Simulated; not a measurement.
A plane-wave DFT run (scalar-relativistic PAW potentials unless the input names others): input and command.

```yaml
crystal:
  lattice:
    - [3.6361020322, 0.0, 0.0]
    - [0.0, 3.6500014011, 0.0]
    - [0.0, 0.0, 27.7618170813]
  atoms:
    - { symbol: Si, position: [0.75, 0.0, 0.2701552272] }
    - { symbol: Hf, position: [0.25, 0.5, 0.2957399785] }
    - { symbol: Si, position: [0.25, 0.0, 0.3707073713] }
    - { symbol: Si, position: [0.75, 0.5, 0.3709341979] }
    - { symbol: Hf, position: [0.75, 0.0, 0.4459015907] }
    - { symbol: Si, position: [0.25, 0.5, 0.471486342] }
    - { symbol: Si, position: [0.75, 0.5, 0.528513658] }
    - { symbol: Hf, position: [0.25, 0.0, 0.5540984093] }
    - { symbol: Si, position: [0.25, 0.5, 0.6290658021] }
    - { symbol: Si, position: [0.75, 0.0, 0.6292926287] }
    - { symbol: Hf, position: [0.75, 0.5, 0.7042600215] }
    - { symbol: Si, position: [0.25, 0.0, 0.7298447728] }
basis:
  ecutwfc: 420
kpoints:
  mp_grid: { grid: [10, 10, 1] }
hamiltonian:
  xc: pbesol
scf:
  occupations: { method: gaussian, width: 0.1 }
  convergence: { dr2_threshold: 1.0e-14 }
  max_iter: 100
output:
  forces: true
  eigenvalues: true
  stress: true
efield:
  axis: 3
  dipole_correction: true
  ramp_width: 0.04
```

```bash
dft run input.yaml --threads 1 --pin off --max-ram 2560MiB --backend cpu --events-out ev --progress --plain --runs-dir out
```

Abridged log:
```
Basis set: ecut = 420 eV, 7193 PW (Γ), exchange–correlation on 50×50×384 points (8 copies of the dense FFT grid, shifted against one another)
Bands: 82, of which v1, the nominal top of the filled ones, is band 68 counted from 1 (67 counted from 0)
Symmetry: 4 space group operations
k-points: 36 of 100
SCF iter   1: F=—  HF=-67368.811332 eV  |F-HF|=—  |Δ(HF+E_count)|=         —  Δρ=4.26e-3  dr2=2.99e-1  ethr=1.77e-3  p=0.000 e·Å  D=2.49e-13 V/Å  ΔV_dip= 0.00 eV  dr2_dipole=1.47e-7  V_vac-E_F(+/−)=4.43/4.44 eV  ⟨swp⟩=8.5  Hψ=13244  notcnv=0  defer=5
efield: sawtooth ramp at fractional position 0.9800 (placed from the atoms, in the widest stretch of the axis that holds none; the zero of the levels goes with the place), width 0.0400; the density the first Hamiltonian is built on has a dipole p = 0.000 e·Å; the dipole correction subtracts the counter field D = 2.49e-13 V/Å, which shifts the + side's vacuum level by  0.00 eV against the − side's; the planar-averaged density in the ramp window peaks in size at 2.8e-5 e/Å³
SCF iter   2: F=—  HF=-67368.803220 eV  |F-HF|=—  |Δ(HF+E_count)|=   8.11e-3  Δρ=2.89e-3  dr2=3.12e-1  ethr=2.20e-4  p= 0.000 e·Å  D=-1.86e-5 V/Å  ΔV_dip=0.00 eV  dr2_dipole=1.31e-6  V_vac-E_F(+/−)=4.38/4.38 eV  ⟨swp⟩=2.3  Hψ=5002  notcnv=0  defer=248
SCF iter   3: F=—  HF=-67368.775050 eV  |F-HF|=—  |Δ(HF+E_count)|=   2.82e-2  Δρ=5.13e-4  dr2=1.85e-3  ethr=2.20e-4  p= 0.000 e·Å  D=-5.14e-6 V/Å  ΔV_dip=0.00 eV  dr2_dipole=2.11e-8  V_vac-E_F(+/−)=4.38/4.38 eV  ⟨swp⟩=2.0  Hψ=3498  notcnv=0  defer=248
SCF iter   4: F=—  HF=-67368.776109 eV  |F-HF|=—  |Δ(HF+E_count)|=   1.06e-3  Δρ=3.01e-4  dr2=1.29e-3  ethr=1.36e-6  p= 0.000 e·Å  D=-5.77e-7 V/Å  ΔV_dip=0.00 eV  dr2_dipole=1.54e-11  V_vac-E_F(+/−)=4.37/4.37 eV  ⟨swp⟩=3.0  Hψ=5778  notcnv=0  defer=248
SCF iter   5: F=—  HF=-67368.775836 eV  |F-HF|=—  |Δ(HF+E_count)|=   2.73e-4  Δρ=1.09e-4  dr2=7.44e-5  ethr=9.52e-7  p= 0.000 e·Å  D=-4.69e-7 V/Å  ΔV_dip=0.00 eV  dr2_dipole=6.50e-11  V_vac-E_F(+/−)=4.37/4.37 eV  ⟨swp⟩=2.0  Hψ=4996  notcnv=0  defer=248
SCF iter   6: F=—  HF=-67368.775851 eV  |F-HF|=—  |Δ(HF+E_count)|=   1.51e-5  Δρ=4.63e-5  dr2=1.05e-5  ethr=5.47e-8  p= 0.000 e·Å  D=-5.91e-8 V/Å  ΔV_dip=0.00 eV  dr2_dipole=9.92e-13  V_vac-E_F(+/−)=4.37/4.37 eV  ⟨swp⟩=3.2  Hψ=7042  notcnv=0  defer=246
SCF iter   7: F=—  HF=-67368.775611 eV  |F-HF|=—  |Δ(HF+E_count)|=   2.40e-4  Δρ=1.53e-5  dr2=1.29e-6  ethr=7.76e-9  p= 0.000 e·Å  D=-1.77e-8 V/Å  ΔV_dip=0.00 eV  dr2_dipole=1.66e-12  V_vac-E_F(+/−)=4.37/4.37 eV  ⟨swp⟩=2.1  Hψ=5441  notcnv=0  defer=210
SCF iter   8: F=—  HF=-67368.775611 eV  |F-HF|=—  |Δ(HF+E_count)|=   5.74e-7  Δρ=5.71e-6  dr2=1.43e-7  ethr=9.47e-10  p= 0.000 e·Å  D=-6.98e-10 V/Å  ΔV_dip=0.00 eV  dr2_dipole=3.71e-14  V_vac-E_F(+/−)=4.37/4.37 eV  ⟨swp⟩=2.1  Hψ=5095  notcnv=0  defer=210
SCF iter   9: F=—  HF=-67368.775611 eV  |F-HF|=—  |Δ(HF+E_count)|=   7.88e-8  Δρ=1.49e-6  dr2=1.25e-8  ethr=1.05e-10  p=0.000 e·Å  D=2.58e-9 V/Å  ΔV_dip= 0.00 eV  dr2_dipole=2.77e-14  V_vac-E_F(+/−)=4.37/4.37 eV  ⟨swp⟩=3.0  Hψ=5706  notcnv=0  defer=210
SCF iter  10: F=—  HF=-67368.775612 eV  |F-HF|=—  |Δ(HF+E_count)|=   2.26e-8  Δρ=4.10e-7  dr2=9.06e-10  ethr=9.19e-12  p=0.000 e·Å  D=3.78e-11 V/Å  ΔV_dip= 0.00 eV  dr2_dipole=1.24e-14  V_vac-E_F(+/−)=4.37/4.37 eV  ⟨swp⟩=2.7  Hψ=5163  notcnv=0  defer=210
SCF iter  11: F=—  HF=-67368.775612 eV  |F-HF|=—  |Δ(HF+E_count)|=   3.06e-9  Δρ=1.49e-7  dr2=6.54e-11  ethr=6.66e-13 (applied; sched 1.00e-12) p= 0.000 e·Å  D=-1.06e-9 V/Å  ΔV_dip=0.00 eV  dr2_dipole=1.70e-16  V_vac-E_F(+/−)=4.37/4.37 eV  ⟨swp⟩=2.5  Hψ=5059  notcnv=0  defer=240
SCF iter  12: F=—  HF=-67368.775612 eV  |F-HF|=—  |Δ(HF+E_count)|=  2.04e-10  Δρ=6.54e-8  dr2=2.09e-11  ethr=4.81e-14 (applied; sched 1.00e-12) p=0.000 e·Å  D=5.04e-10 V/Å  ΔV_dip= 0.00 eV  dr2_dipole=1.45e-15  V_vac-E_F(+/−)=4.37/4.37 eV  ⟨swp⟩=3.2  Hψ=6849  notcnv=0  defer=248
SCF iter  13: F=—  HF=-67368.775612 eV  |F-HF|=—  |Δ(HF+E_count)|=  2.91e-11  Δρ=1.89e-8  dr2=1.43e-12  ethr=1.54e-14 (applied; sched 1.00e-12) p=0.000 e·Å  D=2.15e-10 V/Å  ΔV_dip= 0.00 eV  dr2_dipole=5.86e-18  V_vac-E_F(+/−)=4.37/4.37 eV  ⟨swp⟩=2.2  Hψ=5101  notcnv=0  defer=248
SCF iter  14: F=—  HF=-67368.775612 eV  |F-HF|=—  |Δ(HF+E_count)|=  2.91e-11  Δρ=7.51e-9  dr2=2.20e-13  ethr=1.05e-15 (applied; sched 1.00e-12) p= 0.000 e·Å  D=-1.49e-11 V/Å  ΔV_dip=0.00 eV  dr2_dipole=1.61e-17  V_vac-E_F(+/−)=4.37/4.37 eV  ⟨swp⟩=2.8  Hψ=5800  notcnv=0  defer=248
SCF iter  15: F=—  HF=-67368.775612 eV  |F-HF|=—  |Δ(HF+E_count)|=  2.91e-11  Δρ=1.87e-9  dr2=1.95e-14  ethr=1.62e-16 (applied; sched 1.00e-12) p=0.000 e·Å  D=7.86e-11 V/Å  ΔV_dip= 0.00 eV  dr2_dipole=2.84e-19  V_vac-E_F(+/−)=4.37/4.37 eV  ⟨swp⟩=3.0  Hψ=5214  notcnv=0  defer=248
SCF iter  16: F=-67368.775612 eV  HF=-67368.775612 eV  |F-HF|=5.82e-11  |Δ(HF+E_count)|=  1.46e-11  Δρ=5.53e-10  dr2=3.23e-15  ethr=1.00e-12  p= 0.000 e·Å  D=-2.06e-11 V/Å  ΔV_dip=0.00 eV  dr2_dipole=8.88e-20  V_vac-E_F(+/−)=4.37/4.37 eV  ⟨swp⟩=13.8  Hψ=13174  notcnv=0
SCF 1 converged in 16 iterations: F = -67368.775612 eV  dr2 = 3.23e-15
SCF converged after 16 iterations
Free energy (F): -67368.775612 eV
Harris-Foulkes:  -67368.775612 eV  (|F-HF|=5.82e-11)
Internal energy: -67368.759553 eV  (E = F + TS)
E sigma→0 (E₀):  -67368.767582 eV
Entropy (-TS):   -0.016058 eV (-1.338 meV/atom)
Fermi energy:    6.049469 eV
Dipole field:    D =  0.000000 V/Å  (p =  0.000000 e·Å, saw-weighted, corrected)
Work function:   Φ+ = 4.3699 eV   Φ− = 4.3699 eV
Levels:          The Fermi level and band energies are counted from a zero that moves with the ramp; work functions are not
--- Forces (eV/Å), atoms counted from 1 ---
  atom   1  Si     0.00000000     0.00000000     0.54190060
  atom   2  Hf     0.00000000     0.00000000    -0.29139484
  atom   3  Si     0.00000000     0.00000000    -0.18422180
  atom   4  Si     0.00000000     0.00000000    -0.16829208
  atom   5  Hf     0.00000000     0.00000000     0.22354311
  atom   6  Si     0.00000000     0.00000000    -0.09965844
  atom   7  Si     0.00000000     0.00000000     0.09965844
  atom   8  Hf     0.00000000     0.00000000    -0.22354311
  atom   9  Si     0.00000000     0.00000000     0.16829208
  atom  10  Si     0.00000000     0.00000000     0.18422180
  atom  11  Hf     0.00000000     0.00000000     0.29139484
  atom  12  Si     0.00000000     0.00000000    -0.54190060
--- Stress (GPa, compression-positive) ---
       -1.550526       0.000000       0.000000
        0.000000      -1.452150       0.000000
        0.000000       0.000000      -0.693960
  P = ⅓ Tr σ = -1.2322 GPa (-12.322 kbar)
```

One setting here is needlessly strict: a threshold far tighter than needed (scf.convergence.dr2_threshold: not typed → 1e-14). It leaves the result as it was and can only cost iterations: the run converged in 16 SCF iterations (reference: 9) with an energy at zero smearing within 0.01 meV/atom of the reference's, pressure -1.23 GPa (averaged over a cell that holds vacuum), largest force 0.542 eV/Å, no gap on the mesh. A reference run from the same start on usual settings converged with pressure -1.23 GPa (averaged over a cell that holds vacuum), largest force 0.542 eV/Å, no gap on the mesh.

The run took 3.2 min on 1 thread of AMD EPYC 7R43 64-Core Processor (Zen 3), with other jobs on the host, peak memory 1 GiB.